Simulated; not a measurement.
# All-electron card of Mn3PdN

```
Mn Pd N
1.0
     3.97900    0.00000    0.00000
     0.00000    3.97900    0.00000
     0.00000    0.00000    3.97900
Mn Pd N
3 1 1
Direct
  0.00000 0.50000 0.50000
  0.50000 0.00000 0.50000
  0.50000 0.50000 0.00000
  0.00000 0.00000 0.00000
  0.50000 0.50000 0.50000
```

Atoms are numbered in the order listed.

The geometry is COD entry 1009045, unchecked; take it as a test cell.

Runs of this kind can end on a higher state of the open shell or of the magnetic order, so this needn't be the ground state of the method.

All numbers are computed: DFT, PBE, all-electron LAPW, scalar-relativistic; DFT, PBE, PAW with the program's default frozen-core files, scalar-relativistic; DFT, PBE, all-electron PAW with datasets made for the crystal, scalar-relativistic.

For LAPW: a Γ-centred 7×7×7 k mesh, Fermi–Dirac smearing of 0.08 eV, basis error target 1 meV/atom, spin-polarised from start moments Mn1 4, Mn2 4, Mn3 4 μB. PAW takes a cutoff of 420 eV at this cell. The crystal-made all-electron datasets (AE datasets) take a cutoff of 420 eV at this cell. The runs share mesh, smearing and spin set-up. Values come from LAPW unless marked.

| Property | Result |
| --- | --- |
| Density of states at the Fermi level (0.2 eV bin) | 3.53 states/eV per cell |
| Volume per atom | 12.60 Å³ |

(1) Give the computed value. Pressure at this cell.

(2) Predict this quantity. Contact hyperfine fields (crystal-made datasets).

(3) Predict this quantity. Bader charges (from the PAW run).

(4) Predict this quantity. Moment of the cell.

(5) Predict this quantity. Band gap.

(6) Predict this quantity. Löwdin charges (with 1.00 e of the cell spilling out of the atomic basis, so their sizes and signs hang on that basis).

(7) Moments in the spheres: what does the calculation give?

Answers

(1) -4.71 GPa.

(2) Mn1 -24.7, Pd4 -86.2, N5 -3.6 T, core polarisation included, positive along the moment of the spin-up electrons.

(3) Mn1 +0.83, Pd4 -0.94, N5 -1.55 e.

(4) 9.82 μB.

(5) none: bands cross the Fermi level, a metal.

(6) Mn1 0.45, Pd4 0.65, N5 -0.99 e.

(7) Mn1 3.08, Pd4 0.41, N5 -0.10 μB.

Cost: 3 timed runs behind this (inputs of 5 atoms) needed 27 to 65 s of wall time each, on 2 threads (processor not recorded). The program was a development build.
